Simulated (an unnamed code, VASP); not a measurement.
# KTaO3: VASP beside the unnamed code, part 2 of 3

Wanted: the spread between two codes on one cell, functional and k mesh.  The cell is taken from a series of runs on this material, whose earlier steps may have relaxed or scaled it; both programs get it as it stands.

VASP 6.6.1 and the unnamed code.

So far: Set-up; VASP: zone-centre phonons, PBE.

## 2. VASP: zone-centre phonons, PBE (continued)

Level of this step: PBE; plane waves and PAW (Ta_pv, K_sv, O) (VASP).

From OUTCAR (step 2):

```text
ion  position               nearest neighbor table
   1  0.000  0.000  0.000-   3 2.01   4 2.01   5 2.01   3 2.01   4 2.01   5 2.01   2 3.49   2 3.49
                             2 3.49   2 3.49   2 3.49   2 3.49   2 3.49   2 3.49
   2  0.500  0.500  0.500-   3 2.85   4 2.85   5 2.85   4 2.85   5 2.85   3 2.85   5 2.85   5 2.85
                             3 2.85   4 2.85   4 2.85   3 2.85   1 3.49   1 3.49   1 3.49   1 3.49
   3  0.000  0.000  0.500-   1 2.01   1 2.01   2 2.85   2 2.85   2 2.85   2 2.85
   4  0.000  0.500  0.000-   1 2.01   1 2.01   2 2.85   2 2.85   2 2.85   2 2.85
   5  0.500  0.000  0.000-   1 2.01   1 2.01   2 2.85   2 2.85   2 2.85   2 2.85

  LATTYP: Found a simple cubic cell.
 ALAT       =     4.0284645437

 Subroutine GETGRP returns: Found 48 space group operations
 (whereof 48 operations were pure point group operations)

The static configuration has the point symmetry O_h .

 Found     20 irreducible k-points:

   k-points           NKPTS =     20   k-points in BZ     NKDIM =     20   number of bands    NBANDS=     25

   dimension x,y,z NGX =    30 NGY =   30 NGZ =   30
   dimension x,y,z NGXF=    60 NGYF=   60 NGZF=   60

   ENCUT  =  520.0 eV  38.22 Ry    6.18 a.u.   7.49  7.49  7.49*2*pi/ulx,y,z

   NELECT =      38.0000    total number of electrons

 k-points in reciprocal lattice and weights: Automatic mesh
   0.00000000  0.00000000  0.00000000       0.005
   0.16666667  0.00000000  0.00000000       0.028
   0.33333333  0.00000000  0.00000000       0.028
   0.50000000  0.00000000  0.00000000       0.014
   0.16666667  0.16666667  0.00000000       0.056
   0.33333333  0.16666667  0.00000000       0.111
   0.50000000  0.16666667  0.00000000       0.056
   0.33333333  0.33333333  0.00000000       0.056
   0.50000000  0.33333333  0.00000000       0.056
[...]
0.50000000  0.50000000  0.33333333       0.028
   0.50000000  0.50000000  0.50000000       0.005

 average (electrostatic) potential at core
       1 -41.1364       2 -32.9277       3 -72.0429       4 -72.0429       5 -72.0429

  Total        0.0028789      0.0028789      0.0028789      0.0000000     -0.0000000      0.0000000
  in kB        0.0705543      0.0705543      0.0705543      0.0000000     -0.0000000      0.0000000
  external PRESSURE =       0.0705543 kB  Pullay stress =       0.0000000 kB

  energy-cutoff  :      520.00
  volume of cell :       65.38
      direct lattice vectors                 reciprocal lattice vectors
     4.028464544  0.000000000  0.000000000     0.248233536  0.000000000  0.000000000
     0.000000000  4.028464544  0.000000000     0.000000000  0.248233536  0.000000000
     0.000000000  0.000000000  4.028464544     0.000000000  0.000000000  0.248233536

 POSITION                                       TOTAL-FORCE (eV/Angst)
 -----------------------------------------------------------------------------------
[...]
2     0.00000    -6.66974    -0.00000
    3    -0.00000     0.00000    -1.66999
 ion    5
    1    -6.66974    -0.00000     0.00000
    2     0.00000    -1.66999    -0.00000
    3     0.00000    -0.00000    -1.66999

 Eigenvectors and eigenvalues of the dynamical matrix
 ----------------------------------------------------

   1 f  =   15.149696 THz    95.188348 2PiTHz  505.339468 cm-1    62.654081 meV
             X         Y         Z           dx          dy          dz
      0.000000  0.000000  0.000000    -0.019883   -0.011481   -0.000000
      2.014232  2.014232  2.014232     0.005842    0.003373    0.000000
      0.000000  0.000000  2.014232     0.372526    0.215103    0.000000
      0.000000  2.014232  0.000000     0.372526   -0.396688    0.000000
      2.014232  0.000000  0.000000    -0.687005    0.215103   -0.000000

   2 f  =   15.149696 THz    95.188348 2PiTHz  505.339468 cm-1    62.654081 meV
             X         Y         Z           dx          dy          dz
      0.000000  0.000000  0.000000     0.011481   -0.019883   -0.000000
      2.014232  2.014232  2.014232    -0.003373    0.005842   -0.000000
      0.000000  0.000000  2.014232    -0.215103    0.372526    0.000000
      0.000000  2.014232  0.000000    -0.215103   -0.687005   -0.000000
      2.014232  0.000000  0.000000     0.396688    0.372526   -0.000000

   3 f  =   15.149696 THz    95.188348 2PiTHz  505.339468 cm-1    62.654081 meV
             X         Y         Z           dx          dy          dz
      0.000000  0.000000  0.000000    -0.000000    0.000000    0.022960
      2.014232  2.014232  2.014232     0.000000   -0.000000   -0.006746
      0.000000  0.000000  2.014232     0.000000   -0.000000    0.793308
      0.000000  2.014232  0.000000     0.000000    0.000000   -0.430168
      2.014232  0.000000  0.000000    -0.000000   -0.000000   -0.430168

   4 f  =    7.888660 THz    49.565915 2PiTHz  263.137384 cm-1    32.624863 meV
             X         Y         Z           dx          dy          dz
      0.000000  0.000000  0.000000    -0.000000   -0.000000   -0.000000
      2.014232  2.014232  2.014232    -0.000000    0.000000   -0.000000
      0.000000  0.000000  2.014232     0.698860   -0.107642   -0.000000
      0.000000  2.014232  0.000000    -0.698860   -0.000000    0.002818
      2.014232  0.000000  0.000000    -0.000000    0.107642   -0.002818

   5 f  =    7.888660 THz    49.565915 2PiTHz  263.137384 cm-1    32.624863 meV
             X         Y         Z           dx          dy          dz
      0.000000  0.000000  0.000000    -0.000000    0.000000   -0.000000
      2.014232  2.014232  2.014232     0.000000   -0.000000   -0.000000
      0.000000  0.000000  2.014232    -0.107664   -0.698830   -0.000000
      0.000000  2.014232  0.000000     0.107664   -0.000000    0.006746
      2.014232  0.000000  0.000000    -0.000000    0.698830   -0.006746

   6 f  =    7.888660 THz    49.565915 2PiTHz  263.137384 cm-1    32.624863 meV
             X         Y         Z           dx          dy          dz
      0.000000  0.000000  0.000000    -0.000000    0.000000    0.000000
      2.014232  2.014232  2.014232     0.000000   -0.000000   -0.000000
      0.000000  0.000000  2.014232     0.001759   -0.007096    0.000000
      0.000000  2.014232  0.000000    -0.001759    0.000000   -0.707069
      2.014232  0.000000  0.000000    -0.000000    0.007096    0.707069

   7 f  =    5.383741 THz    33.827043 2PiTHz  179.582276 cm-1    22.265354 meV
             X         Y         Z           dx          dy          dz
      0.000000  0.000000  0.000000    -0.252024   -0.025113    0.027656
      2.014232  2.014232  2.014232     0.901123    0.089792   -0.098887
      0.000000  0.000000  2.014232    -0.185033   -0.018438    0.020379
      0.000000  2.014232  0.000000    -0.185033   -0.018505    0.020305
      2.014232  0.000000  0.000000    -0.185711   -0.018438    0.020305

   8 f  =    5.383741 THz    33.827043 2PiTHz  179.582276 cm-1    22.265354 meV
             X         Y         Z           dx          dy          dz
      0.000000  0.000000  0.000000     0.031706   -0.044043    0.248931
      2.014232  2.014232  2.014232    -0.113365    0.157479   -0.890063
      0.000000  0.000000  2.014232     0.023278   -0.032336    0.183431
      0.000000  2.014232  0.000000     0.023278   -0.032455    0.182762
      2.014232  0.000000  0.000000     0.023363   -0.032336    0.182762

   9 f  =    5.383741 THz    33.827043 2PiTHz  179.582276 cm-1    22.265354 meV
             X         Y         Z           dx          dy          dz
      0.000000  0.000000  0.000000     0.019756   -0.249682   -0.046693
      2.014232  2.014232  2.014232    -0.070637    0.892749    0.166951
      0.000000  0.000000  2.014232     0.014504   -0.183314   -0.034407
      0.000000  2.014232  0.000000     0.014504   -0.183985   -0.034281
      2.014232  0.000000  0.000000     0.014557   -0.183314   -0.034281

  10 f  =    0.010107 THz     0.063507 2PiTHz    0.337149 cm-1     0.041801 meV
             X         Y         Z           dx          dy          dz
      0.000000  0.000000  0.000000    -0.016125   -0.056078   -0.822987
      2.014232  2.014232  2.014232    -0.007422   -0.025811   -0.378795
      0.000000  0.000000  2.014232    -0.004723   -0.016425   -0.240820
      0.000000  2.014232  0.000000    -0.004723   -0.016409   -0.241051
      2.014232  0.000000  0.000000    -0.004719   -0.016425   -0.241051

  11 f  =    0.010107 THz     0.063507 2PiTHz    0.337149 cm-1     0.041801 meV
             X         Y         Z           dx          dy          dz
      0.000000  0.000000  0.000000     0.816584   -0.117638   -0.007984
      2.014232  2.014232  2.014232     0.375848   -0.054145   -0.003675
      0.000000  0.000000  2.014232     0.239176   -0.034456   -0.002336
      0.000000  2.014232  0.000000     0.239176   -0.034423   -0.002338
      2.014232  0.000000  0.000000     0.238947   -0.034456   -0.002338

  12 f  =    0.010107 THz     0.063507 2PiTHz    0.337149 cm-1     0.041801 meV
             X         Y         Z           dx          dy          dz
      0.000000  0.000000  0.000000     0.116800    0.814695   -0.057801
      2.014232  2.014232  2.014232     0.053760    0.374978   -0.026604
      0.000000  0.000000  2.014232     0.034211    0.238623   -0.016914
      0.000000  2.014232  0.000000     0.034211    0.238394   -0.016930
      2.014232  0.000000  0.000000     0.034178    0.238623   -0.016930

  13 f/i=    2.033125 THz    12.774498 2PiTHz   67.817735 cm-1     8.408324 meV
             X         Y         Z           dx          dy          dz
      0.000000  0.000000  0.000000    -0.247764   -0.400591    0.178855
      2.014232  2.014232  2.014232     0.079118    0.127919   -0.057113
      0.000000  0.000000  2.014232     0.231475    0.374254   -0.186876
      0.000000  2.014232  0.000000     0.231475    0.418557   -0.167096
      2.014232  0.000000  0.000000     0.258876    0.374254   -0.167096

  14 f/i=    2.033125 THz    12.774498 2PiTHz   67.817735 cm-1     8.408324 meV
             X         Y         Z           dx          dy          dz
      0.000000  0.000000  0.000000     0.342231   -0.047971    0.366642
      2.014232  2.014232  2.014232    -0.109283    0.015319   -0.117078
      0.000000  0.000000  2.014232    -0.319731    0.044818   -0.383085
      0.000000  2.014232  0.000000    -0.319731    0.050123   -0.342537
      2.014232  0.000000  0.000000    -0.357580    0.044818   -0.342537

  15 f/i=    2.033125 THz    12.774498 2PiTHz   67.817735 cm-1     8.408324 meV
             X         Y         Z           dx          dy          dz
      0.000000  0.000000  0.000000     0.274482   -0.301786   -0.295693
      2.014232  2.014232  2.014232    -0.087649    0.096368    0.094422
      0.000000  0.000000  2.014232    -0.256436    0.281945    0.308954
      0.000000  2.014232  0.000000    -0.256436    0.315321    0.276252
      2.014232  0.000000  0.000000    -0.286792    0.281945    0.276252

 MACROSCOPIC STATIC DIELECTRIC TENSOR IONIC CONTRIBUTION
 ------------------------------------------------------
           3.674759     0.000000     0.000000
           0.000000     3.674759     0.000000
           0.000000     0.000000     3.674759
 ------------------------------------------------------

 ELASTIC MODULI CONTR FROM IONIC RELAXATION (kBar)
 Direction    XX          YY          ZZ          XY          YZ          ZX
 --------------------------------------------------------------------------------
 XX           0.0000      0.0000      0.0000      0.0000      0.0000      0.0000
 YY           0.0000      0.0000      0.0000      0.0000      0.0000      0.0000
 ZZ           0.0000      0.0000      0.0000      0.0000      0.0000      0.0000
 XY           0.0000      0.0000      0.0000      0.0000      0.0000      0.0000
 YZ           0.0000      0.0000      0.0000      0.0000      0.0000      0.0000
 ZX           0.0000      0.0000      0.0000      0.0000      0.0000      0.0000
 --------------------------------------------------------------------------------

 PIEZOELECTRIC TENSOR IONIC CONTR  for field in x, y, z        (C/m^2)
          XX          YY          ZZ          XY          YZ          ZX
  --------------------------------------------------------------------------------
  x     0.00000     0.00000     0.00000     0.00000     0.00000     0.00000
  y     0.00000     0.00000     0.00000     0.00000     0.00000     0.00000
  z     0.00000     0.00000     0.00000     0.00000     0.00000     0.00000
```

Energies printed during the response cycles are not total energies of the cell. With imaginary modes the cell is no minimum, so the ionic parts of its dielectric, piezoelectric and elastic tensors have no meaning.

Run times and hardware (PBE, KTaO3, 5 atoms, k-mesh 6×6×6), on shared hosts:

| program | run | cutoff | hardware | wall time |
| --- | --- | --- | --- | --- |
| VASP | DFPT phonons and dielectric response | 520 eV | 2 MPI ranks of Intel Xeon 6975P-C (Granite Rapids) | not given |
| unnamed code | DFPT phonons | 420 eV | 4 threads of Intel Xeon Platinum 8488C (Sapphire Rapids) | 20 s |

(Continued in part 3 of 3.)

[Lines on the potential files, build, host, timing and source positions are cut from VASP's logs without a mark.]

[Logs are printed without paths, hosts, clocks, repeated set-up lines and the standing remarks that a program may print on its own settings, such as how far it seeks lower states.]

[Hosts, paths, dates, database ids (printed as entryN), source tags and the programs' standing remarks are cut or masked in the printed files.]
